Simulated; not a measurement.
# GaHO2 (Pmn2_1): notebook

Runs on GaHO2. Level: PBE. Tasks: single point.

Everything below comes from runs of the program. Logs are shortened: lines on timing, memory, paths and dates and some standing lists are left out, and cuts for length are marked.

## 1. Starting point

It takes space group Pmn2_1 (No. 31, orthorhombic). The conventional cell has a = 2.965 Å, b = 4.334 Å, c = 4.900 Å, α = 90.00°, β = 90.00°, γ = 90.00°. Around Ga (site symmetry m) lie 6 O at 1.94 to 2.11 Å. O (site symmetry m) has 1 H at 1.53 Å as nearest neighbours. O (site symmetry m) has 1 H at 1.02 Å as nearest neighbours. H (site symmetry m) has 1 O at 1.02 Å as nearest neighbours.

The cell comes from a database or a generator and needn't be the stable form of this composition.

## 2. Single point, PBE, 7.40 Å³/atom (volume scaled by 0.94)

input.yaml reads:

```yaml
crystal:
  lattice:
    - [2.9041329645, 0.0, 0.0]
    - [0.0, 4.2450908475, 0.0]
    - [0.0, 0.0, 4.800039965]
  atoms:
    - { symbol: Ga, position: [0.0, 0.77524548, 0.00125106] }
    - { symbol: Ga, position: [0.5, 0.22475452, 0.50125106] }
    - { symbol: O, position: [0.5, 0.00880001, 0.85025605] }
    - { symbol: O, position: [0.0, 0.99119999, 0.35025605] }
    - { symbol: O, position: [0.5, 0.49504401, 0.14304534] }
    - { symbol: O, position: [0.0, 0.50495599, 0.64304534] }
    - { symbol: H, position: [0.0, 0.69493496, 0.51874755] }
    - { symbol: H, position: [0.5, 0.30506504, 0.01874755] }
kpoints:
  mp_grid: { grid: [9, 6, 6] }
scf:
  occupations: { method: fermi_dirac, width: 0.05 }
hamiltonian:
  xc: pbe
  pseudopotentials: { kind: all_electron, lapw: { basis_error: 0.001 } }
output:
  forces: true
  stress: true
  eigenvalues: true
```

Potentials or basis: all-electron LAPW, scalar-relativistic.

Started as:

```bash
$ dft run input.yaml --threads 4 --pin off --max-ram 12288MiB --backend cpu --events-out ev --progress --plain --runs-dir out
```

What it wrote:

```text
Warning: RAYON_NUM_THREADS=4 ignored (pool sized by the plan → 4); use --threads N
LAPW: plane waves up to 14.268 Å⁻¹, error target 1.0e-3 eV per atom; small_component_spin mean_spin; H in spheres of 0.352 Å, 1 of its electrons in bands, Dirac shells []; O in spheres of 0.651 Å, 8 of its electrons in bands, Dirac shells []; Ga in spheres of 0.839 Å, 21 of its electrons in bands, Dirac shells [] (how accurate: hamiltonian.pseudopotentials.lapw.basis_error, Limitations)
Engine: dft, x86_64-unknown-linux-gnu
Pseudopotentials: kind: all_electron
Pseudopotential: Ga, LAPW, valence charge 21, lapw/all_electron/scalar/gaussian/Ga, Koelling and Harmon's equation, gaussian nucleus
Pseudopotential: O, LAPW, valence charge 8, lapw/all_electron/scalar/gaussian/O, Koelling and Harmon's equation, gaussian nucleus
Pseudopotential: H, LAPW, valence charge 1, lapw/all_electron/scalar/gaussian/H, Koelling and Harmon's equation, gaussian nucleus
Functional definition: PBE
  parameter kappa = 0.804
  parameter beta = 0.06672455060314922
  exchange = pbe_x(kappa = kappa, mu = beta*pi^2/3)
  correlation = pbe_c(beta = beta)
Crystal: 8 atoms, lattice volume = 59.176 Å³
Basis set: ecut = 775.5945504572643 eV, 2911 PW (Γ), exchange–correlation at level 2
Bands: 46, of which v1, the nominal top of the filled ones, is band 38 counted from 1 (37 counted from 0)
Symmetry: 4 space group operations
Space group: Pmn21 (ITA 31), of the structure as read, at distance tolerance 3.9e-5 Å
k-points: 80 of 324 (time reversal used)
Non-local potential: Ga, projectors of the file, none
Non-local potential: O, projectors of the file, none
Non-local potential: H, projectors of the file, none
Initial density: superposition of atomic densities (chi_scale 0.1, normalization cell, long waves kept (reshape's long-wave potential 0.03 eV rms))
Initial wavefunctions: plane waves of lowest kinetic energy (no species holds an atomic orbital)
Functional: x = pbe(κ = 0.804, μ = 0.2195149727645171), c = pbe(β = 0.06672455060314922)
iter 1 solved again at ethr=1.97e-2 eV; its pass at ethr=1.00e-1 eV (dr2=1.50e1 eV) is discarded
SCF iter   1: F=—  HF=-114032.154845 eV  |F-HF|=—  |Δ(HF+E_count)|=         —  Δρ=1.63e-1  dr2=1.50e1  ethr=1.97e-2  ⟨swp⟩=2.0  Hψ=25027  notcnv=0
preconditioner: auto → Resta (q_TF=auto, 2.844 Å⁻¹)  ε∞=4.1  [insulator: Δε(μ)=5.817 eV  Ē_g=19.631 eV  σ=0.050 eV  W_gap=1.00  n_scr=20 (ndim 8)  ℏωp=34.8 eV  f_vac=0.000  D(μ)=0.00/eV (n_scr^D=0)  ε∞_Penn≈4.1]
iter 2 solved again at ethr=1.07e-3 eV; its pass at ethr=1.97e-2 eV (dr2=8.11e-1 eV) is discarded
SCF iter   2: F=—  HF=-114026.922466 eV  |F-HF|=—  |Δ(HF+E_count)|=    5.23e0  Δρ=4.44e-2  dr2=8.10e-1  ethr=1.07e-3  ⟨swp⟩=2.0  Hψ=19147  notcnv=0
SCF iter   3: F=—  HF=-114026.822903 eV  |F-HF|=—  |Δ(HF+E_count)|=         —  Δρ=2.74e-2  dr2=3.70e-1  ethr=1.07e-3  ⟨swp⟩=2.0  Hψ=9920  notcnv=0
the basis was enlarged: its passes take 2.6 MiB over the memory plan, 4 of 4 planned eigensolver slots
SCF iter   4: F=—  HF=-114026.840245 eV  |F-HF|=—  |Δ(HF+E_count)|=   1.73e-2  Δρ=6.01e-3  dr2=1.44e-2  ethr=4.87e-4  ⟨swp⟩=3.0  Hψ=11038  notcnv=0
SCF iter   5: F=—  HF=-114026.796960 eV  |F-HF|=—  |Δ(HF+E_count)|=   4.33e-2  Δρ=2.58e-3  dr2=2.49e-3  ethr=1.90e-5  ⟨swp⟩=3.0  Hψ=11677  notcnv=0
SCF iter   6: F=—  HF=-114026.800037 eV  |F-HF|=—  |Δ(HF+E_count)|=   3.08e-3  Δρ=7.60e-4  dr2=3.43e-4  ethr=3.28e-6  ⟨swp⟩=3.0  Hψ=10795  notcnv=0
SCF iter   7: F=—  HF=-114026.800162 eV  |F-HF|=—  |Δ(HF+E_count)|=   1.25e-4  Δρ=3.24e-4  dr2=6.10e-5  ethr=4.51e-7  ⟨swp⟩=3.0  Hψ=10560  notcnv=0
SCF iter   8: F=—  HF=-114026.800202 eV  |F-HF|=—  |Δ(HF+E_count)|=   4.09e-5  Δρ=1.19e-4  dr2=9.30e-6  ethr=8.02e-8  ⟨swp⟩=3.0  Hψ=10378  notcnv=0
SCF iter   9: F=—  HF=-114026.800211 eV  |F-HF|=—  |Δ(HF+E_count)|=   8.93e-6  Δρ=2.20e-5  dr2=3.15e-7  ethr=1.22e-8  ⟨swp⟩=3.0  Hψ=10563  notcnv=0
SCF iter  10: F=-114026.800212 eV  HF=-114026.800212 eV  |F-HF|=5.05e-9  |Δ(HF+E_count)|=   2.81e-7  Δρ=6.19e-6  dr2=2.18e-8  ethr=4.15e-10  ⟨swp⟩=3.0  Hψ=10368  notcnv=0
SCF 1 converged in 10 iterations: F = -114026.800212 eV  dr2 = 2.18e-8
the search or the solves at the SCF's close seem to have found levels that the self-consistency loop had missed (the run counts 1). By its estimate they hold under 1e-12 electrons; where the run keeps them, the occupations were computed again with them
SCF converged after 10 iterations
Free energy (F): -114026.800212 eV
Harris-Foulkes:  -114026.800212 eV  (|F-HF|=5.05e-9)
Internal energy: -114026.800212 eV  (E = F + TS)
E sigma→0 (E₀):  -114026.800212 eV
Fermi energy:    11.986411 eV
--- Per-component energies (eV) ---
  E_band       = -5406.815167
  E_kinetic    = 116116.042006
  E_xc         = -5080.834552
  E_electrostatic = -225062.007666  (all electrons and nuclei)
  E_smearing   = -0.000000  (= −TS)
  E_closure    = 0.000000  (closes the sum)
  E_atoms      = -113982.479625  (free atoms, spherical and without spin; not in F)
  Σ components = -114026.800212   (vs F -114026.800212, Δ=0.00e0)
  Basis errors (estimates in eV, not in F): energy 6.3e-4 per atom: plane waves 5.9e-4 (3.6e-4 summed), levels above the bands 2.3e-101, relativity 6.9e-8, radial functions 4.6e-5, core shells 1.1e-6; eigenvalues (radial functions only) 3.1e-5; not estimated: angular momenta, meshes, grids; target (lapw.basis_error) 1.0e-3; muffin-tin radii H 0.352 Å, O 0.651 Å, Ga 0.839 Å
--- Forces (eV/Å), atoms counted from 1 ---
  atom   1  Ga     0.00000000    -0.18615431    -0.06059933
  atom   2  Ga    -0.00000000     0.18615431    -0.06059933
  atom   3  O      0.00000000     0.24537687    -0.04521022
  atom   4  O      0.00000000    -0.24537687    -0.04521022
  atom   5  O     -0.00000000     0.45243126     0.62724194
  atom   6  O      0.00000000    -0.45243126     0.62724194
  atom   7  H      0.00000000     0.68793651    -0.52145843
  atom   8  H      0.00000000    -0.68793651    -0.52145843
  max |Σ_I F_I| component: 5.21e-5 eV/Å
--- Stress (GPa, compression-positive) ---
       22.797543       0.000000       0.000000
        0.000000      24.302053       0.000000
        0.000000       0.000000      23.164020
  P = ⅓ Tr σ = 23.4212 GPa (234.212 kbar)
--- Band table (eV; the first three rows and the last of 80) ---
  k-point 0: bands = ["-494.3864", "-494.3864", "-493.6318", "-493.6318", "-131.1123", "-131.1123", "-81.8834", "-81.8833", "-81.8668", "-81.8666", "-81.8545", "-81.8544", "-10.1424", "-8.5501", "-7.0842", "-7.0290", "-2.8263", "-2.6041", "-2.5328", "-2.5322", "-2.5251", "-2.3139", "-2.2564", "-2.2490", "-2.2207", "-1.6494", "2.1339", "4.2168", "4.4613", "5.2757", "7.0142", "7.0317", "8.8779", "8.9108", "9.6104", "9.6186", "9.6232", "9.8589", "13.9750", "18.2419", "18.3465", "19.7881", "21.3533", "23.2849", "23.2987", "23.7125"]
  k-point 1: bands = ["-494.3864", "-494.3864", "-493.6318", "-493.6318", "-131.1123", "-131.1123", "-81.8834", "-81.8833", "-81.8668", "-81.8666", "-81.8545", "-81.8544", "-10.0512", "-8.6721", "-7.0877", "-7.0503", "-2.7737", "-2.5921", "-2.5302", "-2.5297", "-2.4942", "-2.3091", "-2.2623", "-2.2505", "-2.2261", "-1.7100", "2.2438", "4.1615", "4.3105", "5.6150", "7.0823", "7.1129", "8.6906", "8.7163", "9.4406", "9.5657", "9.6264", "9.6716", "14.4911", "18.1904", "18.7802", "19.8365", "21.5345", "23.1790", "23.3881", "23.9432"]
  k-point 2: bands = ["-494.3864", "-494.3864", "-493.6318", "-493.6318", "-131.1123", "-131.1123", "-81.8834", "-81.8834", "-81.8667", "-81.8667", "-81.8544", "-81.8544", "-9.7919", "-8.9967", "-7.0953", "-7.0837", "-2.6532", "-2.5683", "-2.5247", "-2.5244", "-2.4285", "-2.3173", "-2.2524", "-2.2384", "-2.2365", "-1.8795", "2.5373", "3.5588", "4.7726", "6.4127", "6.6138", "7.3930", "8.2760", "8.4429", "8.8061", "9.3983", "9.6667", "9.7180", "15.6204", "17.7886", "19.8143", "20.1151", "21.8447", "22.9764", "23.0023", "23.8788"]
  k-point 79: bands = ["-494.3864", "-494.3864", "-493.6318", "-493.6318", "-131.1121", "-131.1121", "-81.8832", "-81.8832", "-81.8664", "-81.8664", "-81.8575", "-81.8575", "-8.6345", "-8.6345", "-7.2075", "-7.2075", "-2.4783", "-2.4783", "-2.3549", "-2.3549", "-2.3031", "-2.3031", "-2.1975", "-2.1975", "-1.9236", "-1.9236", "3.0826", "3.0826", "3.7936", "3.7936", "6.6005", "6.6005", "8.0987", "8.0987", "8.3150", "8.3150", "9.2879", "9.2879", "17.1536", "17.1536", "19.9277", "19.9277", "22.9152", "22.9152", "23.6376", "23.6376"]
```

Wall time 2.2 min (4 threads of Intel Xeon at 2.70GHz, shared host); peak memory 1.5 GiB.

What came out:

```yaml
Free_energy: -114026.8002 eV
Pressure: 23.4 GPa
Largest_force: 0.863 eV/Å
Band_gap_on_the_k_mesh: 4.12 eV, direct
```

## 3. Single point, PBE, 7.55 Å³/atom (volume scaled by 0.96)

Changes to input.yaml since step 2:

```diff
@@ -2,5 +2,5 @@
   lattice:
-    - [2.9041329645, 0.0, 0.0]
-    - [0.0, 4.2450908475, 0.0]
-    - [0.0, 0.0, 4.800039965]
+    - [2.924585279, 0.0, 0.0]
+    - [0.0, 4.2749868385, 0.0]
+    - [0.0, 0.0, 4.8338441771]
   atoms:
```

Potentials or basis: all-electron LAPW, scalar-relativistic.

Started as:

```bash
$ dft run input.yaml --threads 4 --pin off --max-ram 12288MiB --backend cpu --events-out ev --progress --plain --runs-dir out
```

Wall time 2.1 min (4 threads of Intel Xeon at 2.70GHz, shared host); peak memory 1.5 GiB.

Results (log left out):

| Property | Result |
| --- | --- |
| Free energy | -114026.9613 eV |
| Pressure | 17.7 GPa |
| Largest force | 0.633 eV/Å |
| Band gap on the k mesh | 3.87 eV, direct |

## 4. Single point, PBE, 7.71 Å³/atom (volume scaled by 0.98)

Changes to input.yaml since step 3:

```diff
@@ -2,5 +2,5 @@
   lattice:
-    - [2.924585279, 0.0, 0.0]
-    - [0.0, 4.2749868385, 0.0]
-    - [0.0, 0.0, 4.8338441771]
+    - [2.94475547, 0.0, 0.0]
+    - [0.0, 4.304470438, 0.0]
+    - [0.0, 0.0, 4.8671820869]
   atoms:
```

Started as:

```bash
$ dft run input.yaml --threads 4 --pin off --max-ram 12288MiB --backend cpu --events-out ev --progress --plain --runs-dir out
```

Run time: 2.1 min. Hardware: 4 threads of Intel Xeon at 2.70GHz, shared host; peak memory 1.5 GiB.

Results (log left out):

| Item | Value |
| --- | --- |
| Free energy | -114027.0793 eV |
| Pressure | 12.5 GPa |
| Largest force | 0.416 eV/Å |
| Band gap on the k mesh | 3.64 eV, direct |

## 5. Single point, PBE, 7.87 Å³/atom

Changes to input.yaml since step 4:

```diff
@@ -2,5 +2,5 @@
   lattice:
-    - [2.94475547, 0.0, 0.0]
-    - [0.0, 4.304470438, 0.0]
-    - [0.0, 0.0, 4.8671820869]
+    - [2.96465307, 0.0, 0.0]
+    - [0.0, 4.33355558, 0.0]
+    - [0.0, 0.0, 4.90006945]
   atoms:
```

Started as:

```bash
$ dft run input.yaml --threads 4 --pin off --max-ram 12288MiB --backend cpu --events-out ev --progress --plain --runs-dir out
```

Wall time 2.2 min (4 threads of Intel Xeon at 2.70GHz, shared host); peak memory 1.5 GiB.

It converged, with:

```yaml
Free_energy: -114027.1586 eV
Pressure: 7.8 GPa
Largest_force: 0.211 eV/Å
Band_gap_on_the_k_mesh: 3.42 eV, direct
```

## 6. Single point, PBE, 8.03 Å³/atom (volume scaled by 1.02)

Changes to input.yaml since step 5:

```diff
@@ -2,5 +2,5 @@
   lattice:
-    - [2.96465307, 0.0, 0.0]
-    - [0.0, 4.33355558, 0.0]
-    - [0.0, 0.0, 4.90006945]
+    - [2.9842871062, 0.0, 0.0]
+    - [0.0, 4.36225546, 0.0]
+    - [0.0, 0.0, 4.9325211868]
   atoms:
```

Potentials or basis: all-electron LAPW, scalar-relativistic.

Started as:

```bash
$ dft run input.yaml --threads 4 --pin off --max-ram 12288MiB --backend cpu --events-out ev --progress --plain --runs-dir out
```

Run time: 2.2 min. Hardware: 4 threads of Intel Xeon at 2.70GHz, shared host; peak memory 1.5 GiB.

The run converged. Its results:

* Free energy: -114027.2029 eV
* Pressure: 3.6 GPa
* Largest force: 0.084 eV/Å
* Band gap on the k mesh: 3.21 eV, direct

## 7. Single point, PBE, 8.18 Å³/atom (volume scaled by 1.04)

Changes to input.yaml since step 6:

```diff
@@ -2,5 +2,5 @@
   lattice:
-    - [2.9842871062, 0.0, 0.0]
-    - [0.0, 4.36225546, 0.0]
-    - [0.0, 0.0, 4.9325211868]
+    - [3.0036661369, 0.0, 0.0]
+    - [0.0, 4.3905825879, 0.0]
+    - [0.0, 0.0, 4.9645514426]
   atoms:
```

Started as:

```bash
$ dft run input.yaml --threads 4 --pin off --max-ram 12288MiB --backend cpu --events-out ev --progress --plain --runs-dir out
```

Run time: 2.1 min. Hardware: 4 threads of Intel Xeon at 2.70GHz, shared host; peak memory 1.5 GiB.

Results (log left out):

- Free energy: -114027.2158 eV
- Pressure: -0.2 GPa
- Largest force: 0.203 eV/Å
- Band gap on the k mesh: 3.01 eV, direct

## 8. Single point, PBE, 8.34 Å³/atom (volume scaled by 1.06)

Changes to input.yaml since step 7:

```diff
@@ -2,5 +2,5 @@
   lattice:
-    - [3.0036661369, 0.0, 0.0]
-    - [0.0, 4.3905825879, 0.0]
-    - [0.0, 0.0, 4.9645514426]
+    - [3.0227982842, 0.0, 0.0]
+    - [0.0, 4.418548836, 0.0]
+    - [0.0, 0.0, 4.996173642]
   atoms:
```

Started as:

```bash
$ dft run input.yaml --threads 4 --pin off --max-ram 12288MiB --backend cpu --events-out ev --progress --plain --runs-dir out
```

It took 2 min on 4 threads of Intel Xeon at 2.70GHz, shared host; peak memory 1.5 GiB.

Results (log left out):

```yaml
Free_energy: -114027.2003 eV
Pressure: -3.7 GPa
Largest_force: 0.369 eV/Å
Band_gap_on_the_k_mesh: 2.81 eV, direct
```
